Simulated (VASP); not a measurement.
# HfS (P-6m2) in VASP: single point with r2SCAN

Aim: the single point of HfS with r2SCAN.

Program: VASP 6.6.1. These are calculated values, not measurements. Logs are shortened: lines on timing, memory, paths and dates and some standing lists are left out, and cuts for length are marked.

## (1) The structure

It takes space group P-6m2 (No. 187, hexagonal). Conventional cell: a = 3.385 Å, b = 3.385 Å, c = 3.429 Å, α = 90.00°, β = 90.00°, γ = 120.00°. Hf (site symmetry -6m2) has 6 S at 2.60 Å as nearest neighbours. S (site symmetry -6m2) is surrounded by 6 Hf at 2.60 Å.

The cell comes from a database or a generator and needn't be the stable form of this composition.

## (2) Single point, r2SCAN

POSCAR

```
HfS
1.0
    3.3851959966      0.0000000000      0.0000000000
   -1.6925979983      2.9316657298      0.0000000000
    0.0000000000      0.0000000000      3.4292359600
Hf S
1 1
Direct
    0.0000000000      0.0000000000      0.0000000000
    0.6666666700      0.3333333300      0.5000000000
```

INCAR.step1

```
SYSTEM = HfS
PREC = Accurate ; ENCUT = 520
ISMEAR = 0 ; SIGMA = 0.1
LREAL = .False. ; LASPH = .True.
NELM = 80 ; NBANDS = 15
GGA = PE ; ALGO = Normal
EDIFF = 1E-4 ; LWAVE = .True.
LCHARG = .False.
```

INCAR.step2

```
SYSTEM = HfS
PREC = Accurate ; ENCUT = 520
EDIFF = 1E-7 ; ISMEAR = 0
SIGMA = 0.1 ; LREAL = .False.
LASPH = .True. ; NELM = 80
ALGO = Normal ; ISIF = 2
LWAVE = .False. ; LCHARG = .True.
METAGGA = R2SCAN ; LMIXTAU = .True.
LELF = .True. ; LVHAR = .True.
NBANDS = 15 ; ISTART = 1
```

KPOINTS

```
regular mesh
0
Gamma
  6 6 6
  0 0 0
```

Potentials or basis: VASP PAW PBE potentials, release 64 (Hf_pv, S).

Started as:

```bash
> cat potpaw_PBE.64/Hf_pv/POTCAR potpaw_PBE.64/S/POTCAR > POTCAR
> cp INCAR.step1 INCAR
> mpirun -np 1 vasp_std > vasp.out
> cp INCAR.step2 INCAR
> mpirun -np 1 vasp_std > vasp.out
```

OUTCAR:

```text
SYSTEM = HfS
   PREC = Accurate
   ENCUT = 520
   EDIFF = 1E-7
   ISMEAR = 0
   LREAL = .False.
   LASPH = .True.
   NELM = 80
   ISIF = 2
   METAGGA = R2SCAN
   ISTART = 1

 ion  position               nearest neighbor table
   1  0.000  0.000  0.000-   2 2.60   2 2.60   2 2.60   2 2.60   2 2.60   2 2.60
   2  0.667  0.333  0.500-   1 2.60   1 2.60   1 2.60   1 2.60   1 2.60   1 2.60

  LATTYP: Found a hexagonal cell.
 ALAT       =     3.3851959966
 C/A-ratio  =     1.0130095756

  Lattice vectors:

 A1 = (   3.3851959966,   0.0000000000,   0.0000000000)
 A2 = (  -1.6925979983,   2.9316657298,   0.0000000000)
 A3 = (   0.0000000000,   0.0000000000,   3.4292359600)

Analysis of symmetry for initial positions (statically):
=====================================================================
 Subroutine PRICEL returns:
 Original cell was already a primitive cell.

 Routine SETGRP: Setting up the symmetry group for a
 hexagonal supercell.

 Subroutine GETGRP returns: Found 12 space group operations
 (whereof 12 operations were pure point group operations)
 out of a pool of 24 trial point group operations.

The static configuration has the point symmetry D_3h.

Analysis of symmetry for dynamics (positions and initial velocities):
=====================================================================
 Subroutine PRICEL returns:
 Original cell was already a primitive cell.

 Routine SETGRP: Setting up the symmetry group for a
 hexagonal supercell.

 Subroutine GETGRP returns: Found 12 space group operations
 (whereof 12 operations were pure point group operations)
 out of a pool of 24 trial point group operations.

The dynamic configuration has the point symmetry D_3h.

 Subroutine INISYM returns: Found 12 space group operations
 (whereof 12 operations are pure point group operations),
 and found     1 'primitive' translations

----------------------------------------------------------------------------------------

                                     Primitive cell

  volume of cell :      34.0326

  direct lattice vectors                    reciprocal lattice vectors
     3.385195997  0.000000000  0.000000000     0.295403871  0.170551504  0.000000000
    -1.692597998  2.931665730  0.000000000     0.000000000  0.341103008  0.000000000
     0.000000000  0.000000000  3.429235960     0.000000000  0.000000000  0.291610146

  length of vectors
     3.385195997  3.385195997  3.429235960     0.341103008  0.341103008  0.291610146

  position of ions in fractional coordinates (direct lattice)
     0.000000000  0.000000000  0.000000000
     0.666666670  0.333333330  0.500000000

  ion indices of the primitive-cell ions
   primitive index   ion index
                 1           1
                 2           2

----------------------------------------------------------------------------------------

 KPOINTS: regular mesh

Automatic generation of k-mesh.
 Grid dimensions read from file:
 generate k-points for:    6    6    6

 Generating k-lattice:

  Cartesian coordinates                     Fractional coordinates (reciprocal lattice)
     0.049233978  0.028425251  0.000000000     0.166666667 -0.000000000  0.000000000
     0.000000000  0.056850501  0.000000000     0.000000000  0.166666667  0.000000000
     0.000000000  0.000000000  0.048601691     0.000000000  0.000000000  0.166666667

  Length of vectors
     0.056850501  0.056850501  0.048601691

  Shift w.r.t. Gamma in fractional coordinates (k-lattice)
     0.000000000  0.000000000  0.000000000

 Subroutine IBZKPT returns following result:
 ===========================================

 Found     28 irreducible k-points:

 Following reciprocal coordinates:
            Coordinates               Weight
  0.000000  0.000000  0.000000      1.000000
  0.166667  0.000000  0.000000      6.000000
  0.333333  0.000000  0.000000      6.000000
  0.500000  0.000000  0.000000      3.000000
  0.166667  0.166667  0.000000      6.000000
  0.333333  0.166667  0.000000     12.000000
[... 16 lines left out ...]
  0.166667  0.000000  0.500000      6.000000
  0.333333  0.000000  0.500000      6.000000
 [... further k-points ...]
   k-points           NKPTS =     28   k-points in BZ     NKDIM =     28   number of bands    NBANDS=     15
   number of dos      NEDOS =    301   number of ions     NIONS =      2
   total plane-waves  NPLWV =  21952
   dimension x,y,z NGX =    28 NGY =   28 NGZ =   28
   dimension x,y,z NGXF=    56 NGYF=   56 NGZF=   56
   ions per type =               1   1
   NGX,Y,Z   is equivalent  to a cutoff of  13.75, 13.75, 13.57 a.u.
   NGXF,Y,Z  is equivalent  to a cutoff of  27.50, 27.50, 27.15 a.u.
 SYSTEM =  HfS
   PREC   = accura    normal or accurate (medium, high low for compatibility)
   ISTART =      1    job   : 0-new  1-cont  2-samecut
   ICHARG =      0    charge: 1-file 2-atom 10-const
   ISPIN  =      1    spin polarized calculation?
   LNONCOLLINEAR =      F non collinear calculations
   LSORBIT =      F    spin-orbit coupling
   LASPH  =      T    aspherical Exc in radial PAW
   ENCUT  =  520.0 eV  38.22 Ry    6.18 a.u.   6.29  6.29  6.38*2*pi/ulx,y,z
   NELM   =     80;   NELMIN=  2; NELMDL=  0     # of ELM steps
   EDIFF  = 0.1E-06   stopping-criterion for ELM
   LREAL  =      F    real-space projection
   EDIFFG = 0.1E-05   stopping-criterion for IOM
   NSW    =      0    number of steps for IOM
   IBRION =     -1    ionic relax: 0-MD 1-quasi-New 2-CG
   NFREE  =      0    steps in history (QN), initial steepest desc. (CG)
   ISIF   =      2    stress and relaxation
   ISYM   =      2    0-nonsym 1-usesym 2-fastsym
   POTIM  = 0.5000    time-step for ionic-motion
   TEBEG  =    0.0;   TEEND  =   0.0 temperature during run
   PSTRESS=    0.0 pullay stress
   NELECT =      16.0000    total number of electrons
   NUPDOWN=      -1.0000    fix difference up-down
   EMIN   =  10.00;   EMAX   =-10.00  energy-range for DOS
   EFERMI =   0.00;   METHOD = LEGACY
   ISMEAR =     0;   SIGMA  =   0.10  broadening in eV -4-tet -1-fermi 0-gaus
   EFERMI_NEDOS =   21; number of points for ismear=-14 and -15
   IALGO  =     38    algorithm
   IMIX   =      4    mixing-type and parameters
     AMIX     =   0.40;   BMIX     =  1.00
     AMIX_MAG =   1.60;   BMIX_MAG =  1.00
  volume/ion in A,a.u.               =      17.02       114.83
  Fermi-wavevector in a.u.,A,eV,Ry     =   1.272964  2.405554 22.047405  1.620439
  Thomas-Fermi vector in A             =   2.405814
   LORBIT       =      0    0 simple, 1 ext, 2 COOP (PROOUT), +10 PAW based schemes
   METAGGA = R2SCAN    functional components
   LHFCALC =     F    Hartree Fock is set to
   AEXX    =    0.0000 exact exchange contribution
   IVDW    =     0    specifies the selected vdW correction
   LEPSILON=     F    determine dielectric tensor
   LRPA    =     F    only Hartree local field effects (RPA)
 non-spin polarized calculation
 Gauss-broadening in eV      SIGMA  =   0.10
  energy-cutoff  :      520.00
  volume of cell :       34.03
 maximum number of plane-waves:       936
 NGX is ok and might be reduce to    28
   NGX = 13   NGY = 13   NGZ = 13

 number of electron      16.0000003 magnetization

 Free energy of the ion-electron system (eV)
  ---------------------------------------------------
  ext. energy  EPLUGINS =         0.00000000
  ---------------------------------------------------
  free energy    TOTEN  =       -56.57521228 eV

  energy without entropy =      -56.57351111  energy(sigma->0) =      -56.57436170

 E-fermi :   8.2124     XC(G=0): -12.3707

 val. band max:        8.1991147531   @ k =   0.3333   0.3333   0.0000
 cond. band min:       8.2142058552   @ k =   0.0000   0.0000   0.3333
 fundamental gap:      0.0150911020
 Fermi energy:         8.2123887040

 k-point     1 :       0.0000    0.0000    0.0000
  band No.  band energies     occupation
      1     -24.5826      2.00000
      2     -24.3134      2.00000
      3     -24.3134      2.00000
      4      -9.1040      2.00000
      5       3.7357      2.00000
      6       3.7357      2.00000
      7       3.8832      2.00000
      8       4.8529      2.00000
      9       9.9884      0.00000
     10      10.8505      0.00000
     11      10.8505      0.00000
     12      11.1659      0.00000
     13      11.1659      0.00000
     14      16.2391      0.00000
     15      16.6655      0.00000

 k-point     2 :       0.1667    0.0000    0.0000
  band No.  band energies     occupation
      1     -24.5683      2.00000
      2     -24.4161      2.00000
      3     -24.3359      2.00000
      4      -8.7253      2.00000
      5       2.3622      2.00000
      6       3.5201      2.00000
      7       3.8278      2.00000
      8       5.3830      2.00000
      9       9.8935      0.00000
     10      10.5374      0.00000
     11      11.2349      0.00000
     12      11.3427      0.00000
     13      11.7004      0.00000
     14      15.8707      0.00000
     15      17.7964      0.00000

 k-point     3 :       0.3333    0.0000    0.0000
  band No.  band energies     occupation
      1     -24.6146      2.00000
      2     -24.5397      2.00000
      3     -24.3806      2.00000
      4      -7.8593      2.00000
      5       0.4073      2.00000
      6       2.9211      2.00000
      7       3.9487      2.00000
      8       5.7542      2.00000
      9       9.7689      0.00000
     10      10.0007      0.00000
     11      11.8358      0.00000
     12      11.8635      0.00000
     13      12.9456      0.00000
     14      17.2186      0.00000
     15      18.5127      0.00000
[... 343 lines left out ...]
 k-point    23 :       0.1667    0.0000    0.5000
  band No.  band energies     occupation
      1     -24.8449      2.00000
      2     -24.3831      2.00000
      3     -24.3111      2.00000
      4      -7.4418      2.00000
      5      -0.7020      2.00000
      6       3.2550      2.00000
      7       3.6709      2.00000
      8       7.1390      2.00000
      9       8.7664      0.00000
     10      10.2438      0.00000
     11      11.0475      0.00000
     12      11.3756      0.00000
     13      14.9938      0.00000
     14      15.9720      0.00000
     15      19.1812      0.00000

 k-point    24 :       0.3333    0.0000    0.5000
  band No.  band energies     occupation
      1     -24.7918      2.00000
      2     -24.5650      2.00000
      3     -24.3536      2.00000
      4      -7.3167      2.00000
      5       0.3209      2.00000
      6       1.7250      2.00000
      7       2.8964      2.00000
      8       6.5105      2.00000
      9      10.6002      0.00000
     10      10.6128      0.00000
     11      11.9129      0.00000
     12      13.4165      0.00000
     13      15.2326      0.00000
     14      15.9825      0.00000
     15      18.2326      0.00000

 [... further k-points ...]
[... 5 lines left out ...]
  --------------------------------------------------------------------------------------
  -------------------------------------------------------------------------------------
  Total       -0.0096067     -0.0096067     -0.0318657      0.0000000     -0.0000000     -0.0000000
  in kB       -0.4522606     -0.4522606     -1.5001608      0.0000000     -0.0000000     -0.0000000
  external PRESSURE =      -0.8015606 kB  Pullay stress =       0.0000000 kB

 VOLUME and BASIS-vectors are now :
 -----------------------------------------------------------------------------
  energy-cutoff  :      520.00
  volume of cell :       34.03
      direct lattice vectors                 reciprocal lattice vectors
     3.385195997  0.000000000  0.000000000     0.295403871  0.170551504  0.000000000
    -1.692597998  2.931665730  0.000000000     0.000000000  0.341103008  0.000000000
     0.000000000  0.000000000  3.429235960     0.000000000  0.000000000  0.291610146

 POSITION                                       TOTAL-FORCE (eV/Angst)
 -----------------------------------------------------------------------------------
      0.00000      0.00000      0.00000        -0.000000     -0.000000      0.000000
      1.69260      0.97722      1.71462         0.000000      0.000000      0.000000
 -----------------------------------------------------------------------------------
    total drift:                               -0.000008      0.000005     -0.000000

  FREE ENERGIE OF THE ION-ELECTRON SYSTEM (eV)
  ---------------------------------------------------
  free  energy   TOTEN  =       -56.5752122828 eV

  energy  without entropy=      -56.5735111106  energy(sigma->0) =      -56.57436170
```

Wall time 50 s (1 thread of Intel Xeon Platinum 8559C (Emerald Rapids), shared host); peak memory 0.16 GiB.

Results:

| Item | Value |
| --- | --- |
| Free energy | -56.5752 eV |
| Pressure | -0.1 GPa |
| Band gap on the k mesh | none (metal or under the smearing width) |

Stress tensor (GPa, compression positive):
```
-0.05  0.00  0.00
 0.00 -0.05  0.00
 0.00  0.00 -0.15
```

Caveat: the PAW data sets were made with another functional, which shifts forces and pressure a little. Spin-orbit coupling is left out, which matters for the levels of Hf.
